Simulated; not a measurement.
# LiO: the effect of functional

LiO:

```
O Li
1.0
     2.63550    0.00000    0.00000
     0.00000    2.63550    0.00000
     0.00000    0.00000    2.10307
O Li
1 1
Cartesian
  1.3177 1.3177 1.0515
  0.0000 0.0000 0.0000
```

The cell comes from a database or a generator and needn't be the stable form of this composition.

The cell isn't the ideal one: volume scaled by 0.96.

Alike in all runs:

* Program: an electronic-structure code
* Task: single point
* Potentials or basis: all-electron LAPW, scalar-relativistic
* Basis error allowed: 0.001 eV/atom
* k mesh: 10 × 10 × 12
* Occupations: fermi-dirac, width 0.05 eV
* Spin: no spin polarisation

**Question.** One run gave: pressure -7.6 GPa. Which functional did it use?
A. PBEsol
B. LDA
C. r2SCAN

**Answer.** B.

```csv
functional,cutoff,pressure (GPa)
LDA,307 eV (chosen from the basis error),-7.6
PBEsol,308 eV (chosen from the basis error),-2.1
r2SCAN,308 eV (chosen from the basis error),-2.0
```

Caveats: an odd number of electrons without spin polarisation forces a metal; a magnetic or distorted state may lie lower.

Wall time of the runs with 2 atoms in the input: LDA single point, 41 s; PBEsol single point, 43 s; r2SCAN single point, 70 s. They ran on one thread of Intel Xeon at 2.5 GHz (Skylake/Cascade Lake). The times give a sense of scale, and aren't a controlled comparison. The hosts were shared, and the program was a development build.
